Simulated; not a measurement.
# AlP with one Al vacancy: a line through an energy map, part 2 of 2

One line of a two-coordinate grid on AlP with one Al vacancy (15 atoms in the cell, cell charge −3): shift of Al1 across the path, along [1 0 -1] is varied, at path of Al1 from its site (0) to the vacancy (1), 3.842 Å = 0.250.

DFT LDA, scalar-relativistic, plane waves, PAW. Earlier steps stand in the parts before.

## Step 7: Point (0.250, −0.250 Å)

The COD entry's cell or inner coordinates are ideal or old and differ from later refinements, so a difference from it is no clean test against experiment.

Contents of input.yaml:

```yaml
crystal:
  lattice:
    - [0.0, -5.4338979818, -5.4338979818]
    - [-5.4338979818, -5.4338979818, 0.0]
    - [-5.4338979818, 0.0, -5.4338979818]
  atoms:
    - { symbol: Al, position: [0.4674677928, 0.375, 0.0325322072] }
    - { symbol: Al, position: [0.5, 0.0, 0.5] }
    - { symbol: Al, position: [0.5, 0.5, 0.5] }
    - { symbol: Al, position: [1.0, 0.0, 0.0] }
    - { symbol: Al, position: [1.0, 0.5, 0.0] }
    - { symbol: Al, position: [1.0, 0.0, 0.5] }
    - { symbol: Al, position: [1.0, 0.5, 0.5] }
    - { symbol: P, position: [0.125, 0.125, 0.125] }
    - { symbol: P, position: [0.125, 0.625, 0.125] }
    - { symbol: P, position: [0.125, 0.125, 0.625] }
    - { symbol: P, position: [0.125, 0.625, 0.625] }
    - { symbol: P, position: [0.625, 0.125, 0.125] }
    - { symbol: P, position: [0.625, 0.625, 0.125] }
    - { symbol: P, position: [0.625, 0.125, 0.625] }
    - { symbol: P, position: [0.625, 0.625, 0.625] }
total_charge: -3
basis:
  ecutwfc: 420
kpoints:
  mp_grid: { grid: [4, 4, 4] }
hamiltonian:
  xc: lda
  pseudopotentials: { kind: paw, paw: { folder: soft_1 } }
scf:
  occupations: { method: gaussian, width: 0.05 }
output:
  forces: true
  stress: true
  eigenvalues: true
  write_density: true
  write_potential: true
  elf: true
  volumetric_format: npy
```

Launch:

```sh
dft run input.yaml --threads 4 --pin off --max-ram 8192MiB --backend cpu --events-out ev --progress --plain --runs-dir out
```

Output, shortened:

```text
Warning: <dir> the record states the generating functional pbe (its physics header spells it `PBE`), which answers neither for hamiltonian.xc's functional nor for the lda family's — results may be inconsistent (PPs are generated against a specific XC)
[...]
Warning: RAYON_NUM_THREADS=4 ignored (pool sized by the plan → 4); use --threads N
[...]
Pseudopotentials: kind: paw
Pseudopotential: Al, paw, valence charge 3, recommended cutoff 420 eV (normal), <dir>
Pseudopotential: P, paw, valence charge 5, recommended cutoff 420 eV (normal), <dir>
Functional definition: SPW92
[...]
Crystal: 15 atoms, lattice volume = 320.896 Å³
Basis set: ecut = 420 eV, 6231 PW (Γ)
Bands: 47, of which v1, the nominal top of the filled ones, is band 32 counted from 1 (31 counted from 0)
Symmetry: 1 space group operations
Space group: P1 (ITA 1), of the structure as read, at distance tolerance 6.8e-5 Å
k-points: 36 of 64 (time reversal used)
[...]
SCF iter   1: F=—  HF=-9384.509465 eV  |F-HF|=—  |Δ(HF+E_count)|=         —  Δρ=4.21e-2  dr2=8.67e0  ethr=3.10e-3  ⟨swp⟩=11.3  Hψ=11334  notcnv=0  defer=22
[...]
SCF iter  10: F=-9381.422346 eV  HF=-9381.422346 eV  |F-HF|=1.60e-8  |Δ(HF+E_count)|=   5.70e-8  Δρ=1.46e-6  dr2=2.35e-8  ethr=1.56e-10  ⟨swp⟩=26.1  Hψ=18309  notcnv=0
[...]
SCF converged after 10 iterations
Free energy (F): -9381.422346 eV
[...]
E sigma→0 (E₀):  -9381.420123 eV
Entropy (-TS):   -0.004446 eV (-0.296 meV/atom)
Fermi energy:    5.821126 eV
[...]
--- Forces (eV/Å), atoms counted from 1 ---
  atom   1  Al   -10.50413988    -7.88926134    16.13051083
  atom   2  Al    -0.15313595    -0.76919184    -0.70825777
  atom   3  Al     1.42777078    -0.80336406     0.17725439
  atom   4  Al    -0.87195883    -0.42061745    -0.49477358
  atom   5  Al    -0.64940003     1.62184626     0.44340863
  atom   6  Al     0.09941940     0.21717019     1.38123650
  atom   7  Al    -0.28646347     0.07440742     0.39536977
  atom   8  P      0.45941042    -0.29324082    -0.29387112
[...]
--- Stress (GPa, compression-positive) ---
       -1.252788       2.137221      -6.805022
        2.137221      -4.844994      -3.966712
       -6.805022      -3.966713       6.005433
  P = ⅓ Tr σ = -0.0308 GPa (-0.308 kbar)
--- Band table (eV; the first three rows and the last of 36) ---
[...]
```

Run time: 10 s. Hardware: 4 threads of Intel Xeon Platinum 8488C (Sapphire Rapids), shared host; peak memory 0.94 GiB.

## Step 8: Changing settings: xc rpbe, ecutwfc left out

Edit input.yaml of step 7 so:

```diff
@@ -22,4 +22,2 @@
 total_charge: -3
-basis:
-  ecutwfc: 420
 kpoints:
@@ -27,3 +25,3 @@
 hamiltonian:
-  xc: lda
+  xc: rpbe
   pseudopotentials: { kind: paw, paw: { folder: soft_1 } }
@@ -33,7 +31,3 @@
   forces: true
+  eigenvalues: true
   stress: true
-  eigenvalues: true
-  write_density: true
-  write_potential: true
-  elf: true
-  volumetric_format: npy
```

Launch:

```sh
dft run input.yaml --threads 4 --pin off --max-ram 8192MiB --backend cpu --events-out ev --progress --plain --runs-dir out
```

Output, shortened:

```text
Warning: RAYON_NUM_THREADS=4 ignored (pool sized by the plan → 4); use --threads N
[...]
Pseudopotentials: kind: paw
Pseudopotential: Al, paw, valence charge 3, recommended cutoff 420 eV (normal), <dir>
Pseudopotential: P, paw, valence charge 5, recommended cutoff 420 eV (normal), <dir>
Functional definition: RPBE
[...]
Crystal: 15 atoms, lattice volume = 320.896 Å³
Basis set: ecut = 420 eV, 6231 PW (Γ), exchange–correlation on 108×108×108 points (8 copies of the dense FFT grid, shifted against one another)
Bands: 47, of which v1, the nominal top of the filled ones, is band 32 counted from 1 (31 counted from 0)
Symmetry: 1 space group operations
Space group: P1 (ITA 1), of the structure as read, at distance tolerance 6.8e-5 Å
k-points: 36 of 64 (time reversal used)
[...]
SCF converged after 10 iterations
Free energy (F): -9837.694140 eV
[...]
E sigma→0 (E₀):  -9837.692490 eV
Entropy (-TS):   -0.003301 eV (-0.220 meV/atom)
Fermi energy:    6.157105 eV
[...]
--- Forces (eV/Å), atoms counted from 1 ---
  atom   1  Al   -10.89155123    -8.22097096    16.73108414
  atom   2  Al    -0.16351147    -0.80104660    -0.73877830
  atom   3  Al     1.51294759    -0.83060686     0.19555310
  atom   4  Al    -0.90740808    -0.42870638    -0.51398622
  atom   5  Al    -0.67301085     1.70958193     0.47329358
  atom   6  Al     0.10220669     0.22701979     1.43801466
  atom   7  Al    -0.29535130     0.07841929     0.39811945
  atom   8  P      0.55957057    -0.37086446    -0.38820338
[...]
--- Stress (GPa, compression-positive) ---
        3.768204       2.253838      -7.222474
        2.253825      -0.048631      -4.217621
       -7.222466      -4.217634      11.313833
  P = ⅓ Tr σ = 5.0111 GPa (50.111 kbar)
--- Band table (eV; the first three rows and the last of 36) ---
[...]
```

It took 8.8 s on 4 threads of Intel Xeon Platinum 8488C (Sapphire Rapids), shared host; peak memory 0.97 GiB.

| run | ending | energy change | pressure (GPa) | gap (eV) | force (eV/Å) | cycles | time |
| --- | --- | --- | --- | --- | --- | --- | --- |
| step 7 | converged | - | 0.0 | 0.00 | 20.80 | 10 | 10 s |
| variant | converged | not comparable | 5.0 | 0.00 | 21.59 | 10 | 8.8 s |

After a change of functional the difference of the totals has no physical meaning; the pressure goes from 0.0 to 5.0 GPa and the largest force goes from 20.80 to 21.59 eV/Å. At this fixed cell a higher pressure means that this functional prefers a larger volume than the reference.

## Step 9: Point (0.250, −0.125 Å)

Edit input.yaml of step 7 so:

```diff
@@ -6,3 +6,3 @@
   atoms:
-    - { symbol: Al, position: [0.4674677928, 0.375, 0.0325322072] }
+    - { symbol: Al, position: [0.4837338964, 0.375, 0.0162661036] }
     - { symbol: Al, position: [0.5, 0.0, 0.5] }
```

Launch:

```sh
dft run input.yaml --threads 4 --pin off --max-ram 8192MiB --backend cpu --events-out ev --progress --plain --runs-dir out
```

Output, shortened:

```text
Warning: <dir> the record states the generating functional pbe (its physics header spells it `PBE`), which answers neither for hamiltonian.xc's functional nor for the lda family's — results may be inconsistent (PPs are generated against a specific XC)
[...]
Warning: RAYON_NUM_THREADS=4 ignored (pool sized by the plan → 4); use --threads N
[...]
Pseudopotentials: kind: paw
Pseudopotential: Al, paw, valence charge 3, recommended cutoff 420 eV (normal), <dir>
Pseudopotential: P, paw, valence charge 5, recommended cutoff 420 eV (normal), <dir>
Functional definition: SPW92
[...]
Crystal: 15 atoms, lattice volume = 320.896 Å³
Basis set: ecut = 420 eV, 6231 PW (Γ)
Bands: 47, of which v1, the nominal top of the filled ones, is band 32 counted from 1 (31 counted from 0)
Symmetry: 1 space group operations
Space group: P1 (ITA 1), of the structure as read, at distance tolerance 6.8e-5 Å
k-points: 36 of 64 (time reversal used)
[...]
SCF iter   1: F=—  HF=-9384.347226 eV  |F-HF|=—  |Δ(HF+E_count)|=         —  Δρ=4.23e-2  dr2=8.70e0  ethr=3.10e-3  ⟨swp⟩=11.5  Hψ=11370  notcnv=0  defer=22
[...]
SCF iter  10: F=-9381.238526 eV  HF=-9381.238526 eV  |F-HF|=1.57e-8  |Δ(HF+E_count)|=   5.45e-8  Δρ=1.40e-6  dr2=2.25e-8  ethr=1.56e-10  ⟨swp⟩=26.0  Hψ=18441  notcnv=0
[...]
SCF converged after 10 iterations
Free energy (F): -9381.238526 eV
[...]
E sigma→0 (E₀):  -9381.236529 eV
Entropy (-TS):   -0.003993 eV (-0.266 meV/atom)
Fermi energy:    5.827463 eV
[...]
--- Forces (eV/Å), atoms counted from 1 ---
  atom   1  Al   -10.63235300    -9.16547779    17.49047928
  atom   2  Al    -0.22871680    -0.79006078    -0.67513520
  atom   3  Al     1.47841293    -0.76481394     0.24015649
  atom   4  Al    -0.84040253    -0.36330475    -0.56778050
  atom   5  Al    -0.68749248     1.57578292     0.37484351
  atom   6  Al     0.13160700     0.19189049     1.38616721
  atom   7  Al    -0.20009615    -0.02066899     0.39384840
  atom   8  P      0.46414518    -0.27476564    -0.27884920
[...]
--- Stress (GPa, compression-positive) ---
       -2.198722       2.522151      -6.446935
        2.522151      -4.073773      -4.954361
       -6.446935      -4.954361       6.622638
  P = ⅓ Tr σ = 0.1167 GPa (1.167 kbar)
--- Band table (eV; the first three rows and the last of 36) ---
[...]
```

Run time: 10 s. Hardware: 4 threads of Intel Xeon Platinum 8488C (Sapphire Rapids), shared host; peak memory 0.95 GiB.

## Step 10: Grid point (0.250, 0.000 Å)

Edit input.yaml of step 9 so:

```diff
@@ -6,3 +6,3 @@
   atoms:
-    - { symbol: Al, position: [0.4837338964, 0.375, 0.0162661036] }
+    - { symbol: Al, position: [0.5, 0.375, 0.0] }
     - { symbol: Al, position: [0.5, 0.0, 0.5] }
```

Launch:

```sh
dft run input.yaml --threads 4 --pin off --max-ram 8192MiB --backend cpu --events-out ev --progress --plain --runs-dir out
```

Output, shortened:

```text
Warning: <dir> the record states the generating functional pbe (its physics header spells it `PBE`), which answers neither for hamiltonian.xc's functional nor for the lda family's — results may be inconsistent (PPs are generated against a specific XC)
[...]
Warning: RAYON_NUM_THREADS=4 ignored (pool sized by the plan → 4); use --threads N
[...]
Pseudopotentials: kind: paw
Pseudopotential: Al, paw, valence charge 3, recommended cutoff 420 eV (normal), <dir>
Pseudopotential: P, paw, valence charge 5, recommended cutoff 420 eV (normal), <dir>
Functional definition: SPW92
[...]
Crystal: 15 atoms, lattice volume = 320.896 Å³
Basis set: ecut = 420 eV, 6231 PW (Γ)
Bands: 47, of which v1, the nominal top of the filled ones, is band 32 counted from 1 (31 counted from 0)
Symmetry: 2 space group operations
Space group: Cm (ITA 8), of the structure as read, at distance tolerance 6.8e-5 Å
k-points: 24 of 64 (time reversal used)
[...]
SCF iter   1: F=—  HF=-9384.288413 eV  |F-HF|=—  |Δ(HF+E_count)|=         —  Δρ=4.24e-2  dr2=8.71e0  ethr=3.10e-3  ⟨swp⟩=11.2  Hψ=7515  notcnv=0  defer=12
[...]
SCF iter  10: F=-9381.172487 eV  HF=-9381.172487 eV  |F-HF|=1.38e-8  |Δ(HF+E_count)|=   4.79e-8  Δρ=1.31e-6  dr2=1.98e-8  ethr=1.56e-10  ⟨swp⟩=25.6  Hψ=12144  notcnv=0
[...]
SCF converged after 10 iterations
Free energy (F): -9381.172487 eV
[...]
E sigma→0 (E₀):  -9381.170570 eV
Entropy (-TS):   -0.003834 eV (-0.256 meV/atom)
Fermi energy:    5.829470 eV
[...]
--- Forces (eV/Å), atoms counted from 1 ---
  atom   1  Al   -10.14031555   -10.14031555    17.95925173
  atom   2  Al    -0.29909266    -0.81342278    -0.62891864
  atom   3  Al     1.52786143    -0.72598750     0.30630173
  atom   4  Al    -0.81342278    -0.29909266    -0.62891864
  atom   5  Al    -0.72598750     1.52786143     0.30630173
  atom   6  Al     0.16296693     0.16296693     1.38802066
  atom   7  Al    -0.11205589    -0.11205589     0.39370241
  atom   8  P      0.46422603    -0.25953046    -0.26978772
[...]
--- Stress (GPa, compression-positive) ---
       -3.167327       2.659377      -5.812289
        2.659377      -3.167327      -5.812289
       -5.812289      -5.812289       6.842846
  P = ⅓ Tr σ = 0.1694 GPa (1.694 kbar)
--- Band table (eV; the first three rows and the last of 24) ---
[...]
```

It took 6.5 s on 4 threads of Intel Xeon Platinum 8488C (Sapphire Rapids), shared host; peak memory 0.83 GiB.

## Step 11: What came out

What follows sums up all 2 parts.

```
shift of Al1 across the path, along [1 0 -1] (Å)  step  energy (eV)  slope (eV per Å)  largest force on an atom (eV/Å)
                                          −0.500     3          0.0              2.17                             15.9
                                          −0.375     6         0.28              2.26                             18.3
                                          −0.250     7          0.5              1.85                             20.8
                                          −0.125     9          0.7              1.04                             22.4
                                           0.000    10          0.8              0.00                             23.0
                                           0.125     –          0.7             −1.04                             22.4
                                           0.250     –          0.5             −1.85                             20.8
                                           0.375     –         0.28             −2.26                             18.3
                                           0.500     –          0.0             −2.17                             15.9
```

Energies count from the lowest point of the line. Rows without a step come from runs not printed here or follow by symmetry. Slopes come from the forces (and the stress, where the cell changes), not from differences of energies.

| run | outcome |
| --- | --- |
| step 4, run with dr2_threshold -1.0e-06 (against step 3) | refused |
| step 8, run with xc rpbe, ecutwfc left out (against step 7) | converged; the pressure goes from 0.0 to 5.0 GPa; the largest force goes from 20.80 to 21.59 eV/Å |

In words: Along this line the energy keeps falling to −0.500 Å, the edge of the range. The highest point computed, at 0.000 Å, lies 0.8 eV above the lowest. This is one cut through a surface in two coordinates; the map's lowest point lies off it. The cell is charged and small, and no correction for images or background is made. The gap on the mesh closes on part of the grid. Where forces pass 15 eV/Å atoms stand far too close, the PAW spheres overlap strongly and those numbers are rough.

The gaps are Kohn-Sham values of a semilocal functional, not quasiparticle or optical gaps. Such gaps usually fall short of the measured ones.
